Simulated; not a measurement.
A point defect in SnS2

The calculation used DFT PBE, scalar-relativistic, plane waves, PAW. Settings: 420 eV cutoff, 2×2×2 k-mesh, shifted by half a step, Gaussian smearing of 0.01 eV, collinear spin in charge 0 alone.

Host crystal, relaxed:

```
Sn S
1.0
     3.70312    0.00000    0.00000
    -1.85156    3.20700    0.00000
     0.00000    0.00000    6.82768
Sn S
1 2
Direct
  0.00000 0.00000 0.00000
  0.33333 0.66667 0.21645
  0.66667 0.33333 0.78355
```

Supercell of 48 atoms, rows in host cell vectors: 3 2 1; -1 2 -1; -3 -2 1. Atoms relax at the host's cell, keeping the symmetry that the supercell leaves at the site. The cell is small, so energies carry finite-size errors of tenths of an eV. The host's Kohn–Sham gap is 1.53 eV. Atoms are taken from and returned to the elements' standard states. Charged cells are corrected for image charges with the computed static dielectric tensor (mean 12.3) and aligned with the host's potential at far atoms (alignment terms reach 0.03 eV). No band-filling term is added, and the Fermi level counts from the host's valence band top.

Starting moments were lost in some runs.

The defect is an interstitial at (0.000, 0.000, 0.500) of the host cell.

```json
{"charge": "+1", "E_f at the valence band top (eV)": "-3.03", "over the neutral state (eV)": "-1.39", "moment (μB)": "0.00", "largest move (Å)": "0.10", "atoms near the site": "2 S at 2.83 Å, 4 S at 2.85 Å, 2 Sn at 3.51 Å"}
{"charge": "0", "E_f at the valence band top (eV)": "-1.64", "over the neutral state (eV)": "0.00", "moment (μB)": "0.00", "largest move (Å)": "0.09", "atoms near the site": "2 S at 2.81 Å, 4 S at 2.84 Å, 2 Sn at 3.51 Å"}
```

Among the charges computed the stable one is +1 at the valence band top, changing to 0 at 1.39 eV. In charge 0 the cell has partly filled bands: a level of the defect may be part filled, the carrier may sit in the host's bands, or levels may cross between the k points, so transitions that involve it are doubtful. Other sites of the defect weren't tried.

**Question.** Which element is it? Judge by the nearest distance in charge 0 and covalent radii.
A. Be
B. B
C. F
D. Li
E. N

**Answer.** D. The nearest neighbour is S at 2.81 Å, and the summed covalent radii with S are 1.89 Å for B, 2.01 Å for Be, 1.62 Å for F, 2.33 Å for Li, 1.76 Å for N, so Li fits best. Bonds can miss such sums by a tenth of an ångström or more.

Cost: 3 runs of about 48 core-minutes in all, on Intel Xeon Platinum 8175M (Skylake/Cascade Lake) (shared hosts).